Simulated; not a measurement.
A run on MgSe (Fm-3m) from a database structure left the output below. It starts from the PBEsol minimum.

Structure:
```
CELL_PARAMETERS angstrom
0.00000 2.72536 2.72536
2.72536 0.00000 2.72536
2.72536 2.72536 0.00000
ATOMIC_POSITIONS crystal
Mg 0.00000 0.00000 0.00000
Se 0.50000 0.50000 0.50000
```

Output, abridged:
```
Pseudopotential: Mg, paw, valence charge 10, recommended cutoff 500 eV
Pseudopotential: Se, paw, valence charge 16, recommended cutoff 500 eV
Crystal: 2 atoms, lattice volume = 40.486 Å³
Basis set: ecut = 500 eV, 965 PW (Γ)
Bands: 17, of which v1, the nominal top of the filled ones, is band 13 counted from 1 (12 counted from 0)
Symmetry: 48 space group operations
Space group: Fm-3m (ITA 225)
k-points: 29 of 512
preconditioner: auto → none  [insulator: Δε(μ)=2.441 eV  σ=0.030 eV  ℏωp=16.5 eV]
rVV10 density: all electrons in the spheres
SCF 1 converged in 6 iterations: F = -7405.744394 eV  dr2 = 5.95e-9
relax step 1: F+E_penalty+E_count = -7405.74439415 eV  P = +0.132 GPa  Ω = 40.486 Å³
SCF 2 converged in 4 iterations: F = -7405.744414 eV  dr2 = 2.02e-9
relax step 2: F+E_penalty+E_count = -7405.74441389 eV  P = -0.038 GPa  Ω = 40.586 Å³
SCF 3 converged in 4 iterations: F = -7405.744427 eV  dr2 = 1.44e-12
relax step 3: F+E_penalty+E_count = -7405.74442663 eV  P = -0.038 GPa  Ω = 40.586 Å³  (SCF on a basis re-selected at this cell)
Free energy (F): -7405.744427 eV
Fermi energy:    8.712288 eV
--- Forces (eV/Å), atoms counted from 1 ---
  atom   1  Mg      0.00000      0.00000      0.00000
  atom   2  Se      0.00000      0.00000      0.00000
--- Stress (GPa, compression-positive) ---
       -0.037733       0.000000       0.000000
        0.000000      -0.037733       0.000000
        0.000000       0.000000      -0.037733
  P = ⅓ Tr σ = -0.0377 GPa (-0.377 kbar)
--- Relaxed structure (2 steps of the walk, 2 accepted, 1 SCFs on fresh bases) ---
  F+E_penalty+E_count = -7405.74442663 eV
  cell:  # Å, volume = 40.5862 Å³
    - [0.000000, 2.727613, 2.727613]
    - [2.727613, 0.000000, 2.727613]
    - [2.727613, 2.727613, 0.000000]
  atoms:
    - { symbol: Mg, position: [0.000000, 0.000000, 0.000000] }
    - { symbol: Se, position: [0.500000, 0.500000, 0.500000] }
```

**Question.** Which of these blocks stood in the input: relax, gw, phonons, dielectric, magnetization (spin_orbit)?

**Answer.** relax. The relax steps with a changing cell volume need the relax block with cell.

**Question.** Which k mesh was typed?

**Answer.** 8×8×8, Γ-centred.

**Question.** How were the bands filled?

**Answer.** With smearing of width σ = 0.03 eV (Fermi-Dirac in this run).

**Question.** Which functional?

**Answer.** r2SCAN+rVV10. The cutoff of 500 eV is the one that these potentials recommend for a meta-GGA. Close relatives of this functional can't be ruled out from these lines alone.

Run as `dft run input.yaml --threads 2 --pin off --max-ram 29491MiB --backend cpu --events-out ev --progress --plain --runs-dir out`. It took 5.5 s on 2 threads of AMD EPYC 7R13 Processor (Zen 3), on a shared host; peak host memory 0.63 GiB.

The values are computed, spin-unpolarised, and not measurements.
